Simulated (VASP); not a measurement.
# YN (Fm-3m) in VASP: notebook

One crystal, YN, is run at these levels: PBE; tasks: dielectric tensor.

Program: VASP 6.6.1. These are calculated values, not measurements. Logs are shortened: lines on timing, memory, paths and dates and some standing lists are left out, and cuts for length are marked.

## Step 1: The crystal as given

Symmetry: Fm-3m, No. 225, cubic system. Conventional cell: a = 4.877 Å, b = 4.877 Å, c = 4.877 Å, α = 90.00°, β = 90.00°, γ = 90.00°. Y (site symmetry m-3m) is surrounded by 6 N at 2.44 Å. Around N (site symmetry m-3m) lie 6 Y at 2.44 Å.

## Step 2: Dielectric tensor, PBE

Input file INCAR:

```
ALGO     = Normal         # electronic algorithm
EDIFF    = 1E-8           # SCF threshold, eV
ENCUT    = 400            # plane-wave cutoff, eV
GGA      = PE             # functional
ISIF     = 2              # what is computed and relaxed
ISMEAR   = 0              # smearing method
LASPH    = T              # aspherical terms in the spheres
LCHARG   = F              # write CHGCAR
LEPSILON = T              # dielectric tensor by DFPT
LREAL    = F              # projectors in reciprocal space
LWAVE    = F              # write WAVECAR
NELM     = 100            # most SCF steps
PREC     = Accurate       # precision mode
SIGMA    = 0.01           # smearing width, eV
```

Input file KPOINTS:

```
k-points
0
Gamma
  11 11 11
```

Input file POSCAR:

```
YN
1.0
    0.0000000000      2.4385000000      2.4385000000
    2.4385000000      0.0000000000      2.4385000000
    2.4385000000      2.4385000000      0.0000000000
Y N
1 1
Direct
    0.0000000000      0.0000000000      0.0000000000
    0.5000000000      0.5000000000      0.5000000000
```

Potentials or basis: VASP PAW PBE potentials, release 64 (Y_sv, N).

On the command line:

```
$ cat potpaw_PBE.64/Y_sv/POTCAR potpaw_PBE.64/N/POTCAR > POTCAR
$ mpirun -np 1 vasp_std > vasp.out
```

OUTCAR:

```text
EDIFF = 1E-8
   ENCUT = 400
   GGA = PE
   ISIF = 2
   ISMEAR = 0
   LASPH = T
   LEPSILON = T
   LREAL = F
   NELM = 100
   PREC = Accurate

 Found     56 irreducible k-points:

 Following reciprocal coordinates:
            Coordinates               Weight
  0.000000  0.000000  0.000000      1.000000
  0.090909  0.000000  0.000000      8.000000
  0.181818  0.000000  0.000000      8.000000
  0.272727  0.000000  0.000000      8.000000
  0.363636  0.000000  0.000000      8.000000
  0.454545  0.000000  0.000000      8.000000
   k-points           NKPTS =     56   k-points in BZ     NKDIM =     56   number of bands    NBANDS=     12
   number of dos      NEDOS =    301   number of ions     NIONS =      2
   total plane-waves  NPLWV =  13824
   dimension x,y,z NGX =    24 NGY =   24 NGZ =   24
   dimension x,y,z NGXF=    48 NGYF=   48 NGZF=   48
   ions per type =               1   1
   NGX,Y,Z   is equivalent  to a cutoff of  11.57, 11.57, 11.57 a.u.
   NGXF,Y,Z  is equivalent  to a cutoff of  23.14, 23.14, 23.14 a.u.
 SYSTEM =  unknown system
   PREC   = accura    normal or accurate (medium, high low for compatibility)
   ISTART =      0    job   : 0-new  1-cont  2-samecut
   ICHARG =      2    charge: 1-file 2-atom 10-const
   ISPIN  =      1    spin polarized calculation?
   LNONCOLLINEAR =      F non collinear calculations
   LSORBIT =      F    spin-orbit coupling
   LASPH  =      T    aspherical Exc in radial PAW
   ENCUT  =  400.0 eV  29.40 Ry    5.42 a.u.   5.62  5.62  5.62*2*pi/ulx,y,z
   NELM   =    100;   NELMIN=  2; NELMDL= -5     # of ELM steps
   EDIFF  = 0.1E-07   stopping-criterion for ELM
   LREAL  =      F    real-space projection
   EDIFFG = 0.1E-06   stopping-criterion for IOM
   NSW    =      0    number of steps for IOM
   IBRION =     -1    ionic relax: 0-MD 1-quasi-New 2-CG
   NFREE  =      0    steps in history (QN), initial steepest desc. (CG)
   ISIF   =      2    stress and relaxation
   ISYM   =      2    0-nonsym 1-usesym 2-fastsym
   POTIM  = 0.5000    time-step for ionic-motion
   TEBEG  =    0.0;   TEEND  =   0.0 temperature during run
   PSTRESS=    0.0 pullay stress
   NELECT =      16.0000    total number of electrons
   NUPDOWN=      -1.0000    fix difference up-down
   EMIN   =  10.00;   EMAX   =-10.00  energy-range for DOS
   EFERMI =   0.00;   METHOD = LEGACY
   ISMEAR =     0;   SIGMA  =   0.01  broadening in eV -4-tet -1-fermi 0-gaus
   EFERMI_NEDOS =   21; number of points for ismear=-14 and -15
   IALGO  =     38    algorithm
   IMIX   =      4    mixing-type and parameters
     AMIX     =   0.40;   BMIX     =  1.00
     AMIX_MAG =   1.60;   BMIX_MAG =  1.00
  volume/ion in A,a.u.               =      14.50        97.85
  Fermi-wavevector in a.u.,A,eV,Ry     =   1.342710  2.537353 24.529520  1.802869
  Thomas-Fermi vector in A             =   2.470842
   LORBIT       =      0    0 simple, 1 ext, 2 COOP (PROOUT), +10 PAW based schemes
   GGA     = PE    functional components
   LHFCALC =     F    Hartree Fock is set to
   AEXX    =    0.0000 exact exchange contribution
   IVDW    =     0    specifies the selected vdW correction
   LEPSILON=     T    determine dielectric tensor
   LRPA    =     F    only Hartree local field effects (RPA)
 non-spin polarized calculation
 Gauss-broadening in eV      SIGMA  =   0.01
  energy-cutoff  :      400.00
  volume of cell :       29.00
 maximum number of plane-waves:       537
   NGX = 11   NGY = 11   NGZ = 11

--------------------------------------- Ionic step        1  -------------------------------------------

 number of electron      16.0000000 magnetization

 E-fermi :   4.3216     XC(G=0): -11.2823

 val. band max:        4.1954246416   @ k =   0.0000   0.0000   0.0000
 cond. band min:       4.4170237906   @ k =   0.4545   0.4545   0.0000
 fundamental gap:      0.2215991490
 Fermi energy:         4.3215819902

 k-point     1 :       0.0000    0.0000    0.0000
  band No.  band energies     occupation
      1     -36.5981      2.00000
      2     -16.2347      2.00000
      3     -16.2347      2.00000
      4     -16.2347      2.00000
      5      -8.7457      2.00000
      6       4.1954      2.00000
      7       4.1954      2.00000
      8       4.1954      2.00000
      9       7.3532      0.00000
     10       7.3532      0.00000
     11       7.3532      0.00000
     12       8.4151      0.00000

 k-point     2 :       0.0909    0.0000    0.0000
  band No.  band energies     occupation
      1     -36.5884      2.00000
      2     -16.3412      2.00000
      3     -16.2417      2.00000
      4     -16.2417      2.00000
      5      -8.5975      2.00000
      6       3.6647      2.00000
      7       3.9058      2.00000
      8       3.9058      2.00000
      9       7.4195      0.00000
     10       7.5591      0.00000
     11       7.5591      0.00000
     12       8.9022      0.00000

 k-point     3 :       0.1818    0.0000    0.0000
  band No.  band energies     occupation
      1     -36.5624      2.00000
      2     -16.6111      2.00000
      3     -16.2601      2.00000
      4     -16.2601      2.00000
      5      -8.2101      2.00000
      6       2.5868      2.00000
      7       3.2894      2.00000
      8       3.2894      2.00000
      9       7.5950      0.00000
     10       8.1128      0.00000
     11       8.1128      0.00000
     12       9.9802      0.00000

 k-point     4 :       0.2727    0.0000    0.0000
  band No.  band energies     occupation
      1     -36.5280      2.00000
      2     -16.9362      2.00000
      3     -16.2839      2.00000
      4     -16.2839      2.00000
      5      -7.7150      2.00000
      6       1.4982      2.00000
      7       2.6709      2.00000
      8       2.6709      2.00000
      9       8.0241      0.00000
     10       8.9231      0.00000
     11       8.9231      0.00000
     12      11.0539      0.00000

 k-point     5 :       0.3636    0.0000    0.0000
  band No.  band energies     occupation
      1     -36.4961      2.00000
      2     -17.2127      2.00000
      3     -16.3056      2.00000
      4     -16.3056      2.00000
      5      -7.2607      2.00000
      6       0.6389      2.00000
      7       2.2058      2.00000
      8       2.2058      2.00000
      9       8.7741      0.00000
     10       9.8363      0.00000
     11       9.8363      0.00000
     12      11.5522      0.00000

 k-point     6 :       0.4545    0.0000    0.0000
  band No.  band energies     occupation
      1     -36.4771      2.00000
      2     -17.3687      2.00000
      3     -16.3184      2.00000
      4     -16.3184      2.00000
      5      -6.9850      2.00000
      6       0.1590      2.00000
      7       1.9604      2.00000
      8       1.9604      2.00000
      9       9.6990      0.00000
     10      10.5168      0.00000
     11      10.5168      0.00000
     12      11.1733      0.00000

 [... further k-points ...]

  FORCE on cell =-STRESS in cart. coord.  units (eV):
  Direction    XX          YY          ZZ          XY          YZ          ZX
  --------------------------------------------------------------------------------------
  -------------------------------------------------------------------------------------
  Total        0.0724805      0.0724805      0.0724805      0.0000000      0.0000000     -0.0000000
  in kB        4.0043661      4.0043661      4.0043661      0.0000000      0.0000000     -0.0000000
  external PRESSURE =       4.0043661 kB  Pullay stress =       0.0000000 kB

 VOLUME and BASIS-vectors are now :
 -----------------------------------------------------------------------------
  energy-cutoff  :      400.00
  volume of cell :       29.00
      direct lattice vectors                 reciprocal lattice vectors
     0.000000000  2.438500000  2.438500000    -0.205044084  0.205044084  0.205044084
     2.438500000  0.000000000  2.438500000     0.205044084 -0.205044084  0.205044084
     2.438500000  2.438500000  0.000000000     0.205044084  0.205044084 -0.205044084

 POSITION                                       TOTAL-FORCE (eV/Angst)
 -----------------------------------------------------------------------------------
      0.00000      0.00000      0.00000         0.000000      0.000000      0.000000
      2.43850      2.43850      2.43850         0.000000     -0.000000     -0.000000
 -----------------------------------------------------------------------------------
    total drift:                                0.000000     -0.000000     -0.000000

  FREE ENERGIE OF THE ION-ELECTRON SYSTEM (eV)
  ---------------------------------------------------
  free  energy   TOTEN  =       -18.2295804524 eV

  energy  without entropy=      -18.2295804524  energy(sigma->0) =      -18.22958045

 HEAD OF MICROSCOPIC STATIC DIELECTRIC TENSOR (INDEPENDENT PARTICLE, excluding Hartree and local field effects)
 ------------------------------------------------------
          17.401475    -0.000000    -0.000000
          -0.000000    17.401475    -0.000000
           0.000000    -0.000000    17.401475
 ------------------------------------------------------

 Free energy of the ion-electron system (eV)
  ---------------------------------------------------
  ---------------------------------------------------
  free energy    TOTEN  =        -1.35359763 eV

  energy without entropy =       -1.35359763

------------------------ aborting loop because EDIFF is reached ----------------------------------------

--------------------------------------- Ionic step        2  -------------------------------------------

------------------------ aborting loop because EDIFF is reached ----------------------------------------

--------------------------------------- Ionic step        3  -------------------------------------------

 Free energy of the ion-electron system (eV)
  ---------------------------------------------------
  ---------------------------------------------------
  free energy    TOTEN  =        -1.35359719 eV

  energy without entropy =       -1.35359719

------------------------ aborting loop because EDIFF is reached ----------------------------------------

 PIEZOELECTRIC TENSOR FIELD DIRECTION 3  (e Angst)
 -----------------------------------------------------------------------------
    -0.00012  0.00000 -0.00000           ( -0.00001  0.00000 -0.00000)
     0.00000 -0.00012  0.00000           (  0.00000 -0.00001  0.00000)
    -0.00000  0.00000 -0.00273           ( -0.00000  0.00000  0.00001)

 PIEZOELECTRIC TENSOR FIELD DIRECTION 3  (C/m^2)
 -----------------------------------------------------------------------------
    -0.00007  0.00000 -0.00000
     0.00000 -0.00007  0.00000
    -0.00000  0.00000 -0.00151

 MACROSCOPIC STATIC DIELECTRIC TENSOR (including local field effects in DFT)
 ------------------------------------------------------
          17.134071    -0.000000     0.000000
          -0.000000    17.134071     0.000000
          -0.000000    -0.000000    17.134071
 ------------------------------------------------------

 PIEZOELECTRIC TENSOR (including local field effects)  for field in x, y, z        (e  Angst)
          XX          YY          ZZ          XY          YZ          ZX
  --------------------------------------------------------------------------------
  x     0.00000     0.00000     0.00000     0.00000     0.00000     0.00000
  y     0.00000     0.00000     0.00000     0.00000     0.00000     0.00000
  z     0.00000     0.00000     0.00000     0.00000     0.00000     0.00000

 PIEZOELECTRIC TENSOR (including local field effects)  for field in x, y, z        (C/m^2)
          XX          YY          ZZ          XY          YZ          ZX
  --------------------------------------------------------------------------------
  x     0.00000     0.00000     0.00000     0.00000     0.00000     0.00000
  y     0.00000     0.00000     0.00000     0.00000     0.00000     0.00000
  z     0.00000     0.00000     0.00000     0.00000     0.00000     0.00000

 BORN EFFECTIVE CHARGES (including local field effects) (in |e|, cummulative output)
 ---------------------------------------------------------------------------------
 ion    1
    1     5.01189    -0.00000    -0.00000
    2    -0.00000     5.01189    -0.00000
    3     0.00000     0.00000     5.01189
 ion    2
    1    -5.01189     0.00000     0.00000
    2     0.00000    -5.01189     0.00000
    3    -0.00000    -0.00000    -5.01189
```

Wall time 2.1 min (1 thread of Intel Xeon 6975P-C (Granite Rapids), shared host); peak memory 0.23 GiB.

The run converged, but some of its settings lie outside the range that counts as converged, so its numbers aren't taken as properties of the crystal.

What came out:

* Band gap on the k mesh: 0.22 eV, indirect (least direct gap 0.61 eV)
* Electronic dielectric tensor (diagonal): 17.13
* Born charges (mean of the diagonal): Y +5.01; N -5.01 e

Caveat: the cutoff is under 1.25 times the usual one of these potentials, so pressure, stress and relaxed cells hold a basis-set (Pulay) error; the gap is small at this level, which inflates the dielectric constant; an odd mesh through Γ misses points on the zone boundary, where band edges often lie.

## Step 3: Dielectric tensor, PBE

Edit INCAR of step 2 so:

```diff
@@ -2,3 +2,3 @@
 EDIFF    = 1E-8           # SCF threshold, eV
-ENCUT    = 400            # plane-wave cutoff, eV
+ENCUT    = 460            # plane-wave cutoff, eV
 GGA      = PE             # functional
```

KPOINTS is that of step 2.

POSCAR is that of step 2.

Potentials or basis: VASP PAW PBE potentials, release 64 (Y_sv, N).

On the command line:

```
$ cat potpaw_PBE.64/Y_sv/POTCAR potpaw_PBE.64/N/POTCAR > POTCAR
$ mpirun -np 1 vasp_std > vasp.out
```

OUTCAR:

```text
EDIFF = 1E-8
   ENCUT = 460
   GGA = PE
   ISIF = 2
   ISMEAR = 0
   LASPH = T
   LEPSILON = T
   LREAL = F
   NELM = 100
   PREC = Accurate

 Found     56 irreducible k-points:

 Following reciprocal coordinates:
            Coordinates               Weight
  0.000000  0.000000  0.000000      1.000000
  0.090909  0.000000  0.000000      8.000000
  0.181818  0.000000  0.000000      8.000000
  0.272727  0.000000  0.000000      8.000000
  0.363636  0.000000  0.000000      8.000000
  0.454545  0.000000  0.000000      8.000000
   k-points           NKPTS =     56   k-points in BZ     NKDIM =     56   number of bands    NBANDS=     12
   number of dos      NEDOS =    301   number of ions     NIONS =      2
   total plane-waves  NPLWV =  13824
   dimension x,y,z NGX =    24 NGY =   24 NGZ =   24
   dimension x,y,z NGXF=    48 NGYF=   48 NGZF=   48
   ions per type =               1   1
   NGX,Y,Z   is equivalent  to a cutoff of  11.57, 11.57, 11.57 a.u.
   NGXF,Y,Z  is equivalent  to a cutoff of  23.14, 23.14, 23.14 a.u.
 SYSTEM =  unknown system
   PREC   = accura    normal or accurate (medium, high low for compatibility)
   ISTART =      0    job   : 0-new  1-cont  2-samecut
[... 202 lines left out ...]
  ---------------------------------------------------
  ---------------------------------------------------
  free energy    TOTEN  =        -1.35950261 eV

  energy without entropy =       -1.35950261

------------------------ aborting loop because EDIFF is reached ----------------------------------------

 PIEZOELECTRIC TENSOR FIELD DIRECTION 3  (e Angst)
 -----------------------------------------------------------------------------
    -0.00017  0.00000  0.00000           ( -0.00001  0.00000  0.00000)
     0.00000 -0.00017 -0.00000           (  0.00000 -0.00001  0.00000)
     0.00000  0.00000 -0.00265           (  0.00000  0.00000  0.00001)

 PIEZOELECTRIC TENSOR FIELD DIRECTION 3  (C/m^2)
 -----------------------------------------------------------------------------
    -0.00009  0.00000  0.00000
     0.00000 -0.00009 -0.00000
     0.00000  0.00000 -0.00146

 MACROSCOPIC STATIC DIELECTRIC TENSOR (including local field effects in DFT)
 ------------------------------------------------------
          17.205387     0.000000    -0.000000
           0.000000    17.205387    -0.000000
           0.000000     0.000000    17.205387
 ------------------------------------------------------

 PIEZOELECTRIC TENSOR (including local field effects)  for field in x, y, z        (e  Angst)
          XX          YY          ZZ          XY          YZ          ZX
  --------------------------------------------------------------------------------
  x     0.00000     0.00000     0.00000     0.00000     0.00000     0.00000
  y     0.00000     0.00000     0.00000     0.00000     0.00000     0.00000
  z     0.00000     0.00000     0.00000     0.00000     0.00000     0.00000

 PIEZOELECTRIC TENSOR (including local field effects)  for field in x, y, z        (C/m^2)
          XX          YY          ZZ          XY          YZ          ZX
  --------------------------------------------------------------------------------
  x     0.00000     0.00000     0.00000     0.00000     0.00000     0.00000
  y     0.00000     0.00000     0.00000     0.00000     0.00000     0.00000
  z     0.00000     0.00000     0.00000     0.00000     0.00000     0.00000

 BORN EFFECTIVE CHARGES (including local field effects) (in |e|, cummulative output)
 ---------------------------------------------------------------------------------
 ion    1
    1     5.02266    -0.00000     0.00000
    2     0.00000     5.02266     0.00000
    3    -0.00000    -0.00000     5.02266
 ion    2
    1    -5.02266     0.00000    -0.00000
    2    -0.00000    -5.02266    -0.00000
    3     0.00000     0.00000    -5.02266
```

Run time: 2.2 min. Hardware: 1 thread of Intel Xeon 6975P-C (Granite Rapids), shared host; peak memory 0.25 GiB.

The run converged, but some of its settings lie outside the range that counts as converged, so its numbers aren't taken as properties of the crystal.

What came out:

```yaml
Band_gap_on_the_k_mesh: 0.22 eV, indirect (least direct gap 0.61 eV)
Electronic_dielectric_tensor_diagonal: 17.21
Born_charges_mean_of_the_diagonal: Y +5.02; N -5.02 e
```

Caveat: the cutoff is under 1.25 times the usual one of these potentials, so pressure, stress and relaxed cells hold a basis-set (Pulay) error; the gap is small at this level, which inflates the dielectric constant; an odd mesh through Γ misses points on the zone boundary, where band edges often lie.
